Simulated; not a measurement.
In2Au: the effect of functional

In2Au:

```xyz
3
Lattice="0.0000 3.2071 3.2071 3.2071 0.0000 3.2071 3.2071 3.2071 0.0000" Properties=species:S:1:pos:R:3 pbc="T T T"
Au    0.0000    0.0000    0.0000
In    4.8106    4.8106    4.8106
In    1.6035    1.6035    1.6035
```

The cell isn't the ideal one: volume scaled by 0.96.

Alike in all runs:

| Property | Result |
| --- | --- |
| Program | unnamed code |
| Task | single point |
| Potentials or basis | all-electron LAPW, scalar-relativistic |
| Cutoff | 248 eV (chosen from the basis error) |
| Basis error allowed | 0.002 eV/atom |
| k mesh | 7 × 7 × 7 |
| Occupations | fermi-dirac, width 0.05 eV |
| Spin | no spin polarisation |

```tsv
functional	pressure (GPa)
LDA	?
PBEsol	4.8
r2SCAN	6.2
```

What does the run with functional LDA give?

Pressure 2.2 GPa.

Timing: 3 timed runs behind this (inputs of 3 atoms) needed 7.4 to 9.8 s of wall time each, on 2 threads of Arm Neoverse V2. The hosts were shared, and the program was a development build.
